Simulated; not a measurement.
# EuCd2P2 (P-3m1): equation of state and elastic constants

The task here is to estimate one member of a computed series from the others.

Program: an electronic-structure code. Level of theory: DFT PBE+U (U_eff = 6 eV on Eu 4f), scalar-relativistic, plane waves, PAW. These are calculated values, not measurements.

1 further run of the same task is left out (it didn't finish). Runs told in other sessions of the task aren't counted.

## The structure to begin with

Symmetry: P-3m1, No. 164, trigonal system. The conventional cell has a = 4.365 Å, b = 4.365 Å, c = 7.212 Å, α = 90.00°, β = 90.00°, γ = 120.00°. Around Cd (site symmetry 3m) lie 4 P at 2.65 to 2.80 Å. Eu (site symmetry -3m) has 6 P at 3.09 Å in its first shell of neighbours. P (site symmetry 3m) is surrounded by 4 Cd at 2.65 to 2.80 Å and 3 Eu at 3.09 Å.

Coordinates:

```cif
data_structure
_symmetry_space_group_name_H-M 'P 1'
_symmetry_Int_Tables_number 1
_cell_length_a 4.3653
_cell_length_b 4.3653
_cell_length_c 7.2118
_cell_angle_alpha 90.000
_cell_angle_beta 90.000
_cell_angle_gamma 120.000
_cell_volume 119.01
loop_
_atom_site_label
_atom_site_type_symbol
_atom_site_fract_x
_atom_site_fract_y
_atom_site_fract_z
_atom_site_occupancy
Cd1 Cd 0.66667 0.33333 0.36272 1
Cd2 Cd 0.33333 0.66667 0.63728 1
Eu1 Eu 0.00000 0.00000 0.00000 1
P1 P 0.66667 0.33333 0.75137 1
P2 P 0.33333 0.66667 0.24863 1
```

An earlier run at PBE+U (U_eff = 6 eV on Eu 4f) left this cell at 23.803 Å³/atom and 0.00 GPa (6×6×4 mesh).

Volume factors to run: 0.980, 1.020, 0.960, 1.040, 1.070, 1.100, 0.945.

Set-up of the first run:

input.yaml

```yaml
crystal:
  lattice:
    - [4.3359981857, 0.0, 0.0]
    - [-2.1679990929, 3.7550845796, 0.0]
    - [0.0, 0.0, 7.1633645438]
  atoms:
    - { symbol: Cd, position: [0.6666666667, 0.3333333333, 0.3627185508] }
    - { symbol: Cd, position: [0.3333333333, 0.6666666667, 0.6372814492] }
    - { symbol: Eu, position: [0.0, 0.0, 0.0], spin: 7.58 }
    - { symbol: P, position: [0.6666666667, 0.3333333333, 0.7513748331] }
    - { symbol: P, position: [0.3333333333, 0.6666666667, 0.2486251669] }
basis:
  ecutwfc: 420
  ecutrho_ratio: 4
kpoints:
  mp_grid: { grid: [6, 6, 4] }
hamiltonian:
  xc: pbe
  hubbard:
    sites:
      - { species: Eu, l: f, u_eff: 6.0, starting_ns: start.occupation_matrices }
    ns_hold: { iters: 6 }
scf:
  occupations: { method: gaussian, width: 0.05 }
  lower_state_search: "off"
output:
  forces: true
  stress: true
  eigenvalues: true
  populations: true
magnetization:
  spin_polarized: true
relax:
  f_tol: 0.01
  max_steps: 40
  cell: { stress_tol: 0.1, fix: [volume] }
```

The open shells start from the occupation matrices of the run at the neighbouring geometry (file start.occupation_matrices).

Command:

```bash
dft run input.yaml --threads 4 --pin off --max-ram 7168MiB --backend cpu --events-out ev --progress --plain --runs-dir out
```

Among the steps run: Scaling the volume by 0.980; Scaling the volume by 1.020; At 0.960 of the relaxed volume; Scaling the volume by 1.040; Scaling the volume by 1.070; Volume × 1.100; Volume × 0.945.

One of the session's tables, all rows but one given; the rest of the session is left out.

It belongs to the step «The fit». 

| volume (Å³/atom) | energy (meV/atom) | pressure (GPa) | gap (eV) | moment of atom 3 (μB) |
| --- | --- | --- | --- | --- |
| 22.494 | 13.51 | 3.47 | 0.51 | 6.87 |
| 22.851 | 6.95 | 2.43 | 0.48 | 6.87 |
| 23.327 | 1.68 | 1.15 | 0.44 | 6.88 |
| 23.803 | 0.00 | 0.00 | 0.39 | 6.89 |
| 24.279 | 1.55 | -1.03 | 0.34 | 6.90 |
| 24.755 | ? | ? | ? | ? |
| 25.469 | 17.47 | -3.17 | 0.23 | 6.91 |
| 26.183 | 33.95 | -4.20 | 0.16 | 6.92 |

Q: Estimate the row for volume (Å³/atom) = 24.755 from the others.

Worked estimate for «energy (meV/atom)». A straight line through the neighbours (24.279, 1.55) and (25.469, 17.47) gives 1.55 + (17.47 − 1.55) × (24.755 − 24.279) / (25.469 − 24.279) = 7.92; a parabola fitted to 4 rows on both sides gives 6.13.

The run gave: energy (meV/atom): 6.00; pressure (GPa): -1.95; gap (eV): 0.30; moment of atom 3 (μB): 6.90. In «energy (meV/atom)» the line misses by +1.92 and the parabola by +0.13.

Caveats from the session: Warnings in the runs' records: stability check not made.

Cost: 9 of the runs behind this (inputs of 5 atoms) took 22 s to 3 min of wall time each (median 25 s), on 4 threads of Arm Neoverse V2. Among them: PBE+U fixed-volume relaxation (7 runs), 22 to 27 s each; PBE+U elastic-constant run, 3 min. The times give a sense of scale, and aren't a controlled comparison. The hosts were shared, so the times are rough. The program was a development build.
